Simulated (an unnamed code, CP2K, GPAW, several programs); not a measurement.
## Many methods on one cell: Li2O2 (P6_3/mmc)

An 8-atom cell of Li2O2 (P6_3/mmc) from a materials database, relaxed with r2SCAN in the unnamed code, was computed with several methods. It is hexagonal, P6_3/mmc (No. 194); a = 3.112 Å, c = 7.595 Å in the conventional setting, 7.96 Å³ an atom. Li has 6 O at 2.12 Å; Li has 6 O at 1.95 Å; O has 1 O at 1.53 Å and 6 Li at 1.95–2.12 Å. Spin-unpolarised throughout; all numbers are computed.

```
CELL_PARAMETERS angstrom
3.11182 0.00000 0.00000
-1.55591 2.69491 0.00000
0.00000 0.00000 7.59540
ATOMIC_POSITIONS crystal
Li 0.00000 0.00000 0.00000
Li 0.00000 0.00000 0.50000
Li 0.33333 0.66667 0.25000
Li 0.66667 0.33333 0.75000
O 0.33333 0.66667 0.64940
O 0.66667 0.33333 0.14940
O 0.66667 0.33333 0.35060
O 0.33333 0.66667 0.85060
```

Gaps and times are for a single point on this cell; volume and bulk modulus come from each method's own relaxation or energy curve at fixed shape, which is too stiff where a cell has free coordinates or axes. Times are rough, from shared hosts (Arm Neoverse V1), and each method has its own mesh and cell size. A double dagger marks a value from a curve with shape and coordinates held. Gaps from k meshes are read at a limited set of points (mesh, symmetry points, PBE's band edges), so each method's own least gap may be somewhat smaller. Minimal bases can be far off for gaps. GLLB-SC's gap includes the derivative discontinuity. d marks a direct gap, i an indirect one (no mark: not told apart), a dash a value that wasn't computed or didn't pass its checks.

```csv
method,kind,gap (eV),own volume (Å³/atom),bulk modulus (GPa),atoms computed,processor time
light PBE (260 eV and a coarse mesh),light plane-wave,2.08 d,–,–,8,1.1 s
PBE,semilocal,2.23 i,8.31,89‡,8,5.3 s
r2SCAN,semilocal,2.83 i,7.96,99‡,8,12 s
GLLB-SC (GPAW),model potential,4.13,–,–,8,–
PBE/SZV (CP2K),small basis,1.73 d,–,–,8,–
PBE/DZVP (CP2K),small basis,2.24 i,8.39‡,89‡,8,–
```

Against r2SCAN (2.83 eV) and with closed or daggered gaps left aside, the nearest gap at the points sampled is that of PBE/DZVP (CP2K) (-0.59 eV) and the farthest that of GLLB-SC (GPAW) (+1.30 eV). r2SCAN is only a yardstick of convenience: semilocal gaps usually lie below measured ones, which GLLB-SC and hybrids aim to mend.

Volumes against r2SCAN's: PBE +4.4 %.
